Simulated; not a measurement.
Set up this calculation, as the native input.

```
Task                : relaxation of cell and atoms
Functional          : PBE
Potentials or basis : built-in PAW
Cutoff              : 420 eV (not typed: the program's choice for these potentials)
k mesh              : 5 × 5 × 3
Occupations         : fermi-dirac, width 0.05 eV
Spin                : no spin polarisation
```

Ta2O5:

```
CELL_PARAMETERS angstrom
3.84141 0.00000 0.00000
0.00000 3.86272 0.00000
-1.81894 0.00000 6.52896
ATOMIC_POSITIONS crystal
Ta 0.35047 0.00000 0.20869
Ta 0.64953 0.00000 0.79131
O 0.50000 0.00000 0.50000
O 0.81024 0.00000 0.12938
O 0.18976 0.00000 0.87062
O 0.33788 0.50000 0.20167
O 0.66212 0.50000 0.79833
```

The cell comes from a database or a generator and needn't be the stable form of this composition.

One way to write it, as run:

input.yaml

```yaml
crystal:
  lattice:
    - [3.8414080139, 0.0, 0.0]
    - [0.0, 3.86271575, 0.0]
    - [-1.8189421445, 0.0, 6.5289594201]
  atoms:
    - { symbol: Ta, position: [0.35046927, 0.0, 0.20868547] }
    - { symbol: Ta, position: [0.64953073, 0.0, 0.79131453] }
    - { symbol: O, position: [0.5, 0.0, 0.5] }
    - { symbol: O, position: [0.81023943, 0.0, 0.12937875] }
    - { symbol: O, position: [0.18976057, 0.0, 0.87062125] }
    - { symbol: O, position: [0.3378757, 0.5, 0.20167071] }
    - { symbol: O, position: [0.6621243, 0.5, 0.79832929] }
hamiltonian:
  xc: pbe
  pseudopotentials: { kind: paw }
kpoints:
  mp_grid: { grid: [5, 5, 3] }
scf:
  occupations: { method: fermi_dirac, width: 0.05 }
output:
  forces: true
  stress: true
  eigenvalues: true
relax:
  f_tol: 0.01
  max_steps: 40
  cell: { stress_tol: 0.05 }
```

Potentials or basis: built-in PAW.

Run with:

```console
$ dft run input.yaml --threads 4 --pin off --max-ram 11264MiB --backend cpu --events-out ev --progress --plain --runs-dir out
```

Results of the run:

```
Relaxed volume                         : 14.10 Å³/atom
Relaxed cell                           : a = 3.866 Å, b = 3.886 Å, c = 6.842 Å, α = 90.00°, β = 106.17°, γ = 90.00°
Space group after relaxing (to 0.05 Å) : Cmmm (No. 65)
Energy gained by relaxing              : 3.5 meV/atom
Ionic steps                            : 7
Pressure after relaxing                : 0.0 GPa
Band gap on the k mesh                 : 2.33 eV, indirect (least direct gap 2.84 eV)
```

Caveat: odd divisions of the mesh miss points on the zone boundary, where band edges often lie, so the gap on the mesh can be too wide; the plane-wave basis is chosen anew once the cell has moved, so the energies of steps on either side of that aren't comparable; the pressure holds a Pulay correction of +0.6 GPa for the finite cutoff; spin-orbit coupling is left out, which moves the levels of the heavy elements.

Wall time 10 s on 4 threads of Arm Neoverse V2, on a shared host, peak memory 0.21 GiB.
